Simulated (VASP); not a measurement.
# SnS2 (Berndtite-2T) (P-3m1) in VASP: notebook

One crystal, SnS2 (Berndtite-2T), is run at these levels: PBE; tasks: single point.

Program: VASP 6.6.1. These are calculated values, not measurements. Logs are shortened: lines on timing, memory, paths and dates and some standing lists are left out, and cuts for length are marked.

### Step 1. The structure

Symmetry: P-3m1, No. 164, trigonal system. The conventional cell has a = 3.639 Å, b = 3.639 Å, c = 5.868 Å, α = 90.00°, β = 90.00°, γ = 120.00°. Sn (site symmetry -3m) is surrounded by 6 S at 2.56 Å. S (site symmetry 3m) has 3 Sn at 2.56 Å as nearest neighbours.

### Step 2. Single point, PBE, spin-orbit coupling, no magnetisation

INCAR reads:

```
SYSTEM = SnS2
  ALGO = Normal
  EDIFF = 1E-7
  ENCUT = 520
  GGA = PE
  GGA_COMPAT = .False.
  ISIF = 2
  ISMEAR = 0
  LASPH = .True.
  LCHARG = .False.
  LNONCOLLINEAR = .True.
  LORBIT = 11
  LREAL = .False.
  LSORBIT = .True.
  LWAVE = .False.
  MAGMOM = 0 0 0 0 0 0 0 0 0
  NBANDS = 42
  NELM = 100
  PREC = Accurate
  SIGMA = 0.02
```

KPOINTS reads:

```
k-points
0
Gamma
  9 9 5
  0 0 0
```

POSCAR reads:

```
SnS2
1.0
    3.6390000000      0.0000000000      0.0000000000
   -1.8195000000      3.1514664444      0.0000000000
    0.0000000000      0.0000000000      5.8680000000
Sn S
1 2
Direct
    0.0000000000      0.0000000000      0.0000000000
    0.6666666667      0.3333333333      0.7500000000
    0.3333333333      0.6666666667      0.2500000000
```

Potentials or basis: VASP PAW PBE potentials, release 64 (Sn_d, S).

On the command line:

```
cat potpaw_PBE.64/Sn_d/POTCAR potpaw_PBE.64/S/POTCAR > POTCAR
mpirun -np 1 vasp_ncl > vasp.out
```

OUTCAR:

```text
SYSTEM = SnS2
   EDIFF = 1E-7
   ENCUT = 520
   GGA = PE
   ISIF = 2
   ISMEAR = 0
   LASPH = .True.
   LNONCOLLINEAR = .True.
   LORBIT = 11
   LREAL = .False.
   LSORBIT = .True.
   NELM = 100
   PREC = Accurate

 Found     50 irreducible k-points:

 Following reciprocal coordinates:
            Coordinates               Weight
  0.000000  0.000000  0.000000      1.000000
  0.111111  0.000000  0.000000      6.000000
  0.222222  0.000000  0.000000      6.000000
  0.333333  0.000000  0.000000      6.000000
  0.444444  0.000000  0.000000      6.000000
  0.111111  0.111111  0.000000      6.000000
   k-points           NKPTS =     50   k-points in BZ     NKDIM =     50   number of bands    NBANDS=     42
   number of dos      NEDOS =    301   number of ions     NIONS =      3
   total plane-waves  NPLWV =  37632
   dimension x,y,z NGX =    28 NGY =   28 NGZ =   48
   dimension x,y,z NGXF=    56 NGYF=   56 NGZF=   96
   ions per type =               1   2
   NGX,Y,Z   is equivalent  to a cutoff of  12.79, 12.79, 13.60 a.u.
   NGXF,Y,Z  is equivalent  to a cutoff of  25.58, 25.58, 27.20 a.u.
 SYSTEM =  SnS2
   PREC   = accura    normal or accurate (medium, high low for compatibility)
   ISTART =      0    job   : 0-new  1-cont  2-samecut
   ICHARG =      2    charge: 1-file 2-atom 10-const
   ISPIN  =      1    spin polarized calculation?
   LNONCOLLINEAR =      T non collinear calculations
   LSORBIT =      T    spin-orbit coupling
   LASPH  =      T    aspherical Exc in radial PAW
   ENCUT  =  520.0 eV  38.22 Ry    6.18 a.u.   6.77  6.77 10.91*2*pi/ulx,y,z
   NELM   =    100;   NELMIN=  2; NELMDL= -5     # of ELM steps
   EDIFF  = 0.1E-06   stopping-criterion for ELM
   LREAL  =      F    real-space projection
   EDIFFG = 0.1E-05   stopping-criterion for IOM
   NSW    =      0    number of steps for IOM
   IBRION =     -1    ionic relax: 0-MD 1-quasi-New 2-CG
   NFREE  =      0    steps in history (QN), initial steepest desc. (CG)
   ISIF   =      2    stress and relaxation
   ISYM   =      2    0-nonsym 1-usesym 2-fastsym
   POTIM  = 0.5000    time-step for ionic-motion
   TEBEG  =    0.0;   TEEND  =   0.0 temperature during run
   PSTRESS=    0.0 pullay stress
   NELECT =      26.0000    total number of electrons
   NUPDOWN=      -1.0000    fix difference up-down
   EMIN   =  10.00;   EMAX   =-10.00  energy-range for DOS
   EFERMI =   0.00;   METHOD = LEGACY
   ISMEAR =     0;   SIGMA  =   0.02  broadening in eV -4-tet -1-fermi 0-gaus
   EFERMI_NEDOS =   21; number of points for ismear=-14 and -15
   IALGO  =     38    algorithm
   IMIX   =      4    mixing-type and parameters
     AMIX     =   0.40;   BMIX     =  1.00
     AMIX_MAG =   1.60;   BMIX_MAG =  1.00
  volume/ion in A,a.u.               =      22.43       151.38
  Fermi-wavevector in a.u.,A,eV,Ry     =   1.192352  2.253218 19.343434  1.421702
  Thomas-Fermi vector in A             =   2.328392
   LORBIT       =     11    0 simple, 1 ext, 2 COOP (PROOUT), +10 PAW based schemes
   GGA     = PE    functional components
   LHFCALC =     F    Hartree Fock is set to
   AEXX    =    0.0000 exact exchange contribution
   IVDW    =     0    specifies the selected vdW correction
   LEPSILON=     F    determine dielectric tensor
   LRPA    =     F    only Hartree local field effects (RPA)
 Gauss-broadening in eV      SIGMA  =   0.02
  energy-cutoff  :      520.00
  volume of cell :       67.30
 maximum number of plane-waves:      3680
 NGX is ok and might be reduce to    28
   NGX = 13   NGY = 13   NGZ = 21

 number of electron      26.0000000 magnetization       0.0000000      0.0000000      0.0000000

 number of electron      26.0000007 magnetization      -0.0000000      0.0000000      0.0000000

 number of electron      26.0000007 magnetization      -0.0000000     -0.0000000     -0.0000000

 number of electron      26.0000007 magnetization       0.0000000     -0.0000000     -0.0000000

 Free energy of the ion-electron system (eV)
  ---------------------------------------------------
  ext. energy  EPLUGINS =         0.00000000
  ---------------------------------------------------
  free energy    TOTEN  =       -13.18405340 eV

  energy without entropy =      -13.18405340  energy(sigma->0) =      -13.18405340

 E-fermi :   4.9426     XC(G=0):  -9.6606

 val. band max:        4.8011278344   @ k =   0.0000   0.0000   0.0000
 cond. band min:       6.2508289422   @ k =   0.0000   0.4444   0.4000
 fundamental gap:      1.4497011078
 Fermi energy:         4.9425890908

 k-point     1 :       0.0000    0.0000    0.0000
  band No.  band energies     occupation
      1     -16.7330      1.00000
      2     -16.7330      1.00000
      3     -16.7043      1.00000
      4     -16.7043      1.00000
      5     -15.7209      1.00000
      6     -15.7209      1.00000
[... 30 lines left out ...]
     37      14.3493      0.00000
     38      14.3493      0.00000

 k-point     2 :       0.1111    0.0000    0.0000
  band No.  band energies     occupation
      1     -16.7317      1.00000
      2     -16.7317      1.00000
      3     -16.7052      1.00000
      4     -16.7052      1.00000
      5     -15.7191      1.00000
      6     -15.7191      1.00000
[... 156 lines left out ...]
 k-point     6 :       0.1111    0.1111    0.0000
  band No.  band energies     occupation
      1     -16.7301      1.00000
      2     -16.7301      1.00000
      3     -16.7065      1.00000
      4     -16.7065      1.00000
      5     -15.7184      1.00000
      6     -15.7184      1.00000
[... 30 lines left out ...]
     37      13.2486      0.00000
     38      13.2486      0.00000

 [... further k-points ...]

 [bands above 38 left out]

------------------------ aborting loop because EDIFF is reached ----------------------------------------

  FORCE on cell =-STRESS in cart. coord.  units (eV):
  Direction    XX          YY          ZZ          XY          YZ          ZX
  --------------------------------------------------------------------------------------
  -------------------------------------------------------------------------------------
  Total        1.7848135      1.7848135      1.6469832      0.0000000      0.0000000     -0.0000000
  in kB       42.4931163     42.4931163     39.2116300      0.0000000      0.0000000     -0.0000000
  external PRESSURE =      41.3992875 kB  Pullay stress =       0.0000000 kB

 VOLUME and BASIS-vectors are now :
 -----------------------------------------------------------------------------
  energy-cutoff  :      520.00
  volume of cell :       67.30
      direct lattice vectors                 reciprocal lattice vectors
     3.639000000  0.000000000  0.000000000     0.274800769  0.158656298  0.000000000
    -1.819500000  3.151466444  0.000000000     0.000000000  0.317312596  0.000000000
     0.000000000  0.000000000  5.868000000     0.000000000  0.000000000  0.170415815

 POSITION                                       TOTAL-FORCE (eV/Angst)
 -----------------------------------------------------------------------------------
      0.00000      0.00000      0.00000         0.000000      0.000000      0.000000
      1.81950      1.05049      4.40100         0.000000     -0.000000     -0.239717
     -0.00000      2.10098      1.46700        -0.000000      0.000000      0.239717
 -----------------------------------------------------------------------------------
    total drift:                               -0.000000     -0.000000     -0.000000

  FREE ENERGIE OF THE ION-ELECTRON SYSTEM (eV)
  ---------------------------------------------------
  free  energy   TOTEN  =       -13.1840534026 eV

  energy  without entropy=      -13.1840534026  energy(sigma->0) =      -13.18405340

 Spin-Orbit-Coupling matrix elements

 Ion:    1  E_soc:     -0.0864345
 l=   1
     0.0000000    -0.0084079    -0.0084520
    -0.0084079     0.0000000    -0.0084079
    -0.0084520    -0.0084079     0.0000000
 l=   2
     0.0000000    -0.0011911     0.0000000    -0.0011911    -0.0048132
    -0.0011911     0.0000000    -0.0035963    -0.0011794    -0.0011911
     0.0000000    -0.0035963     0.0000000    -0.0035963     0.0000000
    -0.0011911    -0.0011794    -0.0035963     0.0000000    -0.0011911
    -0.0048132    -0.0011911     0.0000000    -0.0011911     0.0000000
 l=   3
     0.0000000     0.0000000     0.0000000     0.0000000     0.0000000     0.0000000     0.0000000
     0.0000000     0.0000000     0.0000000     0.0000000     0.0000000     0.0000000     0.0000000
     0.0000000     0.0000000     0.0000000     0.0000000     0.0000000     0.0000000     0.0000000
     0.0000000     0.0000000     0.0000000     0.0000000     0.0000000     0.0000000     0.0000000
     0.0000000     0.0000000     0.0000000     0.0000000     0.0000000     0.0000000     0.0000000
     0.0000000     0.0000000     0.0000000     0.0000000     0.0000000     0.0000000     0.0000000
     0.0000000     0.0000000     0.0000000     0.0000000     0.0000000     0.0000000     0.0000000

 Ion:    2  E_soc:     -0.0021651
 l=   1
     0.0000000    -0.0003614    -0.0003598
    -0.0003614     0.0000000    -0.0003614
    -0.0003598    -0.0003614     0.0000000
 l=   2
     0.0000000     0.0000000     0.0000000     0.0000000     0.0000000
     0.0000000     0.0000000     0.0000000     0.0000000     0.0000000
     0.0000000     0.0000000     0.0000000     0.0000000     0.0000000
     0.0000000     0.0000000     0.0000000     0.0000000     0.0000000
     0.0000000     0.0000000     0.0000000     0.0000000     0.0000000
 l=   3
     0.0000000     0.0000000     0.0000000     0.0000000     0.0000000     0.0000000     0.0000000
     0.0000000     0.0000000     0.0000000     0.0000000     0.0000000     0.0000000     0.0000000
     0.0000000     0.0000000     0.0000000     0.0000000     0.0000000     0.0000000     0.0000000
     0.0000000     0.0000000     0.0000000     0.0000000     0.0000000     0.0000000     0.0000000
     0.0000000     0.0000000     0.0000000     0.0000000     0.0000000     0.0000000     0.0000000
     0.0000000     0.0000000     0.0000000     0.0000000     0.0000000     0.0000000     0.0000000
     0.0000000     0.0000000     0.0000000     0.0000000     0.0000000     0.0000000     0.0000000

 Ion:    3  E_soc:     -0.0021651
 l=   1
     0.0000000    -0.0003614    -0.0003598
    -0.0003614     0.0000000    -0.0003614
    -0.0003598    -0.0003614     0.0000000
 l=   2
     0.0000000     0.0000000     0.0000000     0.0000000     0.0000000
     0.0000000     0.0000000     0.0000000     0.0000000     0.0000000
     0.0000000     0.0000000     0.0000000     0.0000000     0.0000000
     0.0000000     0.0000000     0.0000000     0.0000000     0.0000000
     0.0000000     0.0000000     0.0000000     0.0000000     0.0000000
 l=   3
     0.0000000     0.0000000     0.0000000     0.0000000     0.0000000     0.0000000     0.0000000
     0.0000000     0.0000000     0.0000000     0.0000000     0.0000000     0.0000000     0.0000000
     0.0000000     0.0000000     0.0000000     0.0000000     0.0000000     0.0000000     0.0000000
     0.0000000     0.0000000     0.0000000     0.0000000     0.0000000     0.0000000     0.0000000
     0.0000000     0.0000000     0.0000000     0.0000000     0.0000000     0.0000000     0.0000000
     0.0000000     0.0000000     0.0000000     0.0000000     0.0000000     0.0000000     0.0000000
     0.0000000     0.0000000     0.0000000     0.0000000     0.0000000     0.0000000     0.0000000

 total charge

# of ion       s       p       d       tot
------------------------------------------
    1        1.018   1.058  10.153  12.228
    2        1.366   2.345   0.000   3.711
    3        1.366   2.345   0.000   3.711
--------------------------------------------------
tot          3.749   5.749  10.153  19.650

 magnetization (x)

# of ion       s       p       d       tot
------------------------------------------
    1        0.000   0.000   0.000   0.000
    2        0.000  -0.000   0.000  -0.000
    3        0.000   0.000   0.000   0.000
--------------------------------------------------
tot          0.000   0.000   0.000   0.000

 magnetization (y)

# of ion       s       p       d       tot
------------------------------------------
    1        0.000   0.000   0.000   0.000
    2        0.000  -0.000   0.000  -0.000
    3        0.000  -0.000   0.000  -0.000
--------------------------------------------------
tot          0.000  -0.000   0.000  -0.000

 magnetization (z)

# of ion       s       p       d       tot
------------------------------------------
    1        0.000  -0.000   0.000  -0.000
    2        0.000   0.000   0.000   0.000
    3        0.000   0.000   0.000   0.000
--------------------------------------------------
tot          0.000  -0.000   0.000  -0.000
```

Wall time 6.8 min (1 thread of Intel Xeon Platinum 8259CL at 2.50GHz (Skylake/Cascade Lake), shared host); peak memory 0.45 GiB.

These settings aren't checked as converged: the numbers below hold their error.

Results:

| Item | Value |
| --- | --- |
| Free energy | -13.1841 eV |
| Pressure | 4.1 GPa |
| Largest force | 0.240 eV/Å |
| Valence electrons inside the program's atomic spheres | Sn 12.23; S 3.71 |

Caveat: this functional lacks dispersion, which binds the layers, so the pressure and a relaxed spacing across them are unreliable.

### Step 3. Single point, PBE

INCAR reads:

```
PREC     = Accurate       # precision mode
ENCUT    = 520            # plane-wave cutoff, eV
EDIFF    = 1E-6           # SCF threshold, eV
ISMEAR   = 0              # smearing method
SIGMA    = 0.05           # smearing width, eV
LREAL    = False          # projectors in reciprocal space
LASPH    = True           # aspherical terms in the spheres
NELM     = 60             # most SCF steps
ALGO     = Normal         # electronic algorithm
ISIF     = 2              # what is computed and relaxed
LWAVE    = False          # write WAVECAR
LCHARG   = False          # write CHGCAR
GGA      = PE             # functional
```

KPOINTS reads:

```
Automatic mesh
0
Gamma
  8 8 5
```

POSCAR reads:

```
SnS2
1.0
    3.6390000000      0.0000000000      0.0000000000
   -1.8195000000      3.1514664444      0.0000000000
    0.0000000000      0.0000000000      5.8680000000
Sn S
1 2
Cartesian
    0.0000000000      0.0000000000      0.0000000000
    1.8195000002      1.0504888147      4.4010000000
   -0.0000000002      2.1009776297      1.4670000000
```

Potentials or basis: VASP PAW PBE potentials, release 64 (Sn_d, S).

On the command line:

```
cat potpaw_PBE.64/Sn_d/POTCAR potpaw_PBE.64/S/POTCAR > POTCAR
mpirun -np 1 vasp_std > vasp.out
```

Wall time 45 s (1 thread of Intel Xeon Platinum 8559C (Emerald Rapids), shared host); peak memory 0.19 GiB.

It converged, with:

* Free energy: -13.1387 eV
* Pressure: 4.2 GPa
* Largest force: 0.241 eV/Å
* Band gap on the k mesh: 1.48 eV, indirect (least direct gap 1.95 eV)

Forces in eV/Å, atoms in the order of the input:
```
Sn   0.000  0.000  0.000
S    0.000  0.000 -0.241
S    0.000  0.000  0.241
```

Stress tensor (GPa, compression positive):
```
4.27 0.00 0.00
0.00 4.27 0.00
0.00 0.00 3.93
```

Levels at points of the mesh, in eV from the valence-band top:
```tsv
k point	band 11	band 12	band 13	band 14	band 15	band 16
(0.00, 0.00, 0.00)	-0.36	-0.36	0.00	2.01	3.67	5.46
(0.50, 0.00, 0.00)	-2.56	-1.04	-0.29	1.74	4.50	5.95
```

Caveat: spin-orbit coupling is left out, which moves the levels of the heavy elements; an odd mesh through Γ misses points on the zone boundary, where band edges often lie; this functional lacks dispersion, which binds the layers, so the pressure and a relaxed spacing across them are unreliable.

### Step 4. For comparison

An earlier run on the cell as given: functional PBEsol; potentials or basis VASP PAW PBE potentials, release 64 (Sn_d, S); cutoff 520 eV; k mesh 8 × 8 × 5; occupations fermi-dirac, width 0.05 eV; no spin polarisation.

* Pressure: 1.1 GPa
* Largest force: 0.099 eV/Å
* Band gap on the k mesh: 1.39 eV, indirect (least direct gap 1.87 eV)
